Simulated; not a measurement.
TaC:

```
CELL_PARAMETERS angstrom
0.00000 2.22300 2.22300
2.22300 0.00000 2.22300
2.22300 2.22300 0.00000
ATOMIC_POSITIONS crystal
Ta 0.00000 0.00000 0.00000
C 0.50000 0.50000 0.50000
```

Base run:

```yaml
Program: an electronic-structure code
Functional: PBEsol
Potentials_or_basis: all-electron LAPW, relativistic spinors
Cutoff: 330 eV (chosen from the basis error)
Basis_error_allowed: 0.001 eV/atom
k_mesh: 7 × 7 × 7
Occupations: fermi-dirac, width 0.05 eV
Spin: spin-orbit coupling, no magnetisation
```

Its results: pressure -2.1 GPa.

**Question.** The run is repeated on the same cell with these changes: functional from PBEsol to PBE. What comes out?

**Answer.** Pressure 6.2 GPa.

PBE binds less tightly than PBEsol, so the same cell stands under more pressure.

Caveats: the k mesh is thin for a metal, which can move the energy by tens of meV per atom.

Timing: of two timed runs behind this (inputs of 2 atoms), the shorter took 36 s of wall time and the longer 73 s, on one thread of Arm Neoverse V2 or Intel Xeon 6975P-C (Granite Rapids). The hosts were shared, so the times are rough. The program was a development build.
